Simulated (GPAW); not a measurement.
Runs of GPAW 26.7.0 on Cu3Pt. The structure is cubic, space group Pm-3m (No. 221). The conventional cell has a = 3.710 Å, b = 3.710 Å, c = 3.710 Å, α = 90.00°, β = 90.00°, γ = 90.00°. Pt (site symmetry m-3m) has 12 Cu at 2.62 Å as nearest neighbours. Cu (site symmetry 4/mmm) has 4 Pt at 2.62 Å and 8 Cu at 2.62 Å as nearest neighbours. 

```csv
level,gap on the mesh (eV),pressure (GPa),relaxed volume (Å³/atom)
PBEsol,none,0.2,12.43
PBEsol+D3(BJ)+ATM,none,-0.1,12.12
PBEsol+D3(BJ),none,-0.1,11.98
PBEsol+D3,none,-0.1,(b)
PBEsol+D4,none,0.0,(a)
```

Alike in all rows: task relaxation of cell and atoms; potentials or basis PAW data sets generated in the run's folder for this functional, pw; no spin polarisation; cell relaxed; k mesh 7 × 7 × 7; cutoff (eV) 600; smearing fermi-dirac 0.05 eV.

Task: Fill in the values left out.

Result: (a) 12.19; (b) 12.02.

Caveats: with these Cu and Au data sets, volumes or pressures lay over 1.5 % or 2 GPa off other programs in two to four cells of ten; the real-space grid changes only in steps as the cell moves; pairwise dispersion overbinds metals, which lowers pressure and volume (some runs).

A k mesh can miss the band edges, and the runs leave out spin-orbit coupling on Pt.

A gap of «none» marks a metal or a gap under the smearing width.

Time and hardware: 5 timed runs behind this (inputs of 4 atoms) took 2.1 to 2.9 min of wall time each (median 2.4 min), on one thread of AMD EPYC 7R43 (Zen 3). Among them: PBEsol+D3 cell relaxation, 2.1 min; PBEsol+D3(BJ) cell relaxation, 2.6 min. The times give a sense of scale, and aren't a controlled comparison. The hosts were shared with other jobs, which can slow a run.
